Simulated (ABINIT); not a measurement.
Cu3N:

```
CELL_PARAMETERS angstrom
3.80700 0.00000 0.00000
0.00000 3.80700 0.00000
0.00000 0.00000 3.80700
ATOMIC_POSITIONS crystal
Cu 0.00000 0.00000 0.50000
Cu 0.00000 0.50000 0.00000
Cu 0.50000 0.00000 0.00000
N 0.00000 0.00000 0.00000
```

Base run:

- Program: ABINIT 10.8.3 (patched build)
- Functional: PBE
- Potentials or basis: JTH PAW PBE v2.0
- Cutoff: 680 eV
- k mesh: 4 × 4 × 4
- Occupations: fermi-dirac, width 0.05 eV
- Spin: no spin polarisation

Its results: band gap on the k mesh 0.14 eV, indirect (least direct gap 0.67 eV).

Problem. The run is repeated on the same cell with these changes: k mesh from 4 × 4 × 4 to 9 × 9 × 9. What comes out?

Solution. Band gap on the k mesh 0.70 eV, indirect (least direct gap 1.11 eV).

Caveats: an odd mesh through Γ misses points on the zone boundary, where band edges often lie (some runs).

Cost: of two timed runs behind this (PBE single point; inputs of 4 atoms), the shorter needed 44 s of wall time and the longer 2.8 min, on one thread of Arm Neoverse V1. Launch command: `abinit run.abi > log 2>&1`. The hosts were shared, so the times are rough.
